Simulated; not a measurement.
## Field gradients of K2PaF7 from run to run

Cell of run 1: a refined structure from the COD, taken as it stands.

```
K Pa F
1.0
     6.83750   -3.34515    0.00000
     6.83750    3.34515    0.00000
    -4.65374    0.00000    6.62480
K Pa F
4 2 14
Direct
  0.31847 0.33297 0.75652
  0.66703 0.68153 0.74348
  0.68153 0.66703 0.24348
  0.33297 0.31847 0.25652
  0.97842 0.02158 0.75000
  0.02158 0.97842 0.25000
  0.94120 0.21020 0.06870
  0.78980 0.05880 0.43130
  0.05880 0.78980 0.93130
  0.21020 0.94120 0.56870
  0.11030 0.66150 0.56490
  0.33850 0.88970 0.93510
  0.88970 0.33850 0.43510
  0.66150 0.11030 0.06490
  0.06150 0.29330 0.85510
  0.70670 0.93850 0.64490
  0.93850 0.70670 0.14490
  0.29330 0.06150 0.35510
  0.65150 0.34850 0.75000
  0.34850 0.65150 0.25000
```

Atom numbers follow the list; atoms alike are taken as one site, whose name carries the number of the first.

Relaxed positions (PBE, cell held):

```
CELL_PARAMETERS angstrom
6.83750 -3.34515 0.00000
6.83750 3.34515 0.00000
-4.65374 0.00000 6.62480
ATOMIC_POSITIONS crystal
K 0.31867 0.33250 0.75618
K 0.66750 0.68133 0.74382
K 0.68133 0.66750 0.24382
K 0.33250 0.31867 0.25618
Pa 0.97759 0.02241 0.75000
Pa 0.02241 0.97759 0.25000
F 0.94003 0.21382 0.06927
F 0.78618 0.05997 0.43073
F 0.05997 0.78618 0.93073
F 0.21382 0.94003 0.56927
F 0.11257 0.65906 0.56463
F 0.34094 0.88743 0.93537
F 0.88743 0.34094 0.43537
F 0.65906 0.11257 0.06463
F 0.06317 0.29483 0.85584
F 0.70517 0.93683 0.64416
F 0.93683 0.70517 0.14416
F 0.29483 0.06317 0.35584
F 0.64767 0.35233 0.75000
F 0.35233 0.64767 0.25000
```

All runs are DFT with the program (plane waves and PAW, scalar-relativistic unless spin–orbit coupling is named, Γ-centred meshes, Fermi–Dirac smearing where given) in this cell.

Run 1: PBE, atoms as given; 420 eV, 4×4×3 k-points, smearing 0.02 eV.
Run 2: PBE, atoms relaxed; 420 eV, 4×4×3 k-points, smearing 0.02 eV.
Run 3: r2SCAN, at the relaxed atoms; 500 eV, 4×4×3 k-points, smearing 0.02 eV.

```
run  Pa V_zz (η)  F11 V_zz (η)  F15 V_zz (η)
  1  49.8 (0.32)   3.40 (0.47)   3.63 (0.76)
  2  48.9 (0.32)   3.64 (0.43)   3.83 (0.71)
  3            ?             ?             ?
```

V_zz in 10²¹ V/m²; 3 of the 6 sets of like atoms are followed.

Q: Estimate the row of run 3.

A: Pa: 49.6 (0.33); F11: 3.84 (0.42); F15: 4.06 (0.72). It lies nearest to run 2, from whose tensors on these sites it differs by 0.76 at most (largest principal value of the difference, on Pa). Taken one at a time, the positions of the atoms (as given or relaxed) move the tensors on these sites by up to 1.75 (largest principal value of the change, on Pa), the functional (r2SCAN with its higher cutoff) by 0.76 (Pa).

Leaving out spin–orbit coupling shifts gradients on Pa by tens of per cent. In run 1 the atoms aren't at the calculated equilibrium (largest force 0.38 eV/Å).

Timing: 3 timed runs behind this (inputs of 20 atoms) took 58 s to 3.9 min of wall time each, on one thread of Arm Neoverse V1. Launch command: `dft run input.yaml --threads 1 --pin off --max-ram 3072MiB --backend cpu --events-out ev --progress --plain --runs-dir out`. The hosts were shared with other jobs. The program was a development build.
